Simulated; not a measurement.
The system is ThAs.

```
Th As
1.0
     0.00000    2.98600    2.98600
     2.98600    0.00000    2.98600
     2.98600    2.98600    0.00000
Th As
1 1
Direct
  0.00000 0.00000 0.00000
  0.50000 0.50000 0.50000
```

Base run:

| Property | Result |
| --- | --- |
| Program | unnamed code |
| Functional | PBEsol |
| Potentials or basis | built-in PAW |
| Cutoff | 420 eV |
| Density cutoff | 1680 eV |
| k mesh | 8 × 8 × 8 |
| Occupations | fermi-dirac, width 0.05 eV |
| Spin | no spin polarisation |
| Hubbard terms | Th f U = 5 eV |

Its results: band gap on the k mesh none (metal or under the smearing width); pressure 1.3 GPa.

After a change of settings the same cell gave: band gap on the k mesh none (metal or under the smearing width); pressure 1.9 GPa. Which change was it?
A. functional from PBEsol to LDA; hubbard terms from Th f U = 5 eV to none; hubbard projectors from ortho-atomic (the default) to none
B. hubbard terms from Th f U = 5 eV to Th f U = 3 eV
C. hubbard terms from Th f U = 5 eV to Th f U = 6 eV
D. functional from PBEsol to BLYP; hubbard terms from Th f U = 5 eV to none; hubbard projectors from ortho-atomic (the default) to none

C.

Caveats: the magnetic or orbital state may not be the lowest; spin-orbit coupling is left out, which moves the levels of the heavy elements; U without spin polarisation on a metal has little footing; the PAW data sets come from PBE, with cores solved anew for the run's functional, which leaves a small shift of forces and pressure; the U is typed as a test and isn't derived for this compound; the density of states is complete only up to the lowest level of the last band computed.

Not every run made on this cell is shown here.

Timing: 10 timed runs behind this (inputs of 2 atoms) needed 2.6 to 6.2 s of wall time each (median 4.4 s), on 2 threads of AMD EPYC 7R43 (Zen 3). For example: BLYP band structure, 3.2 s; LDA band structure, 4.7 s. Launch command: `dft run input.yaml --threads 2 --pin off --max-ram 5632MiB --backend cpu --events-out ev --progress --plain --runs-dir out`. The times give a sense of scale, and aren't a controlled comparison. The hosts were shared, so the times are rough. The program was a development build.
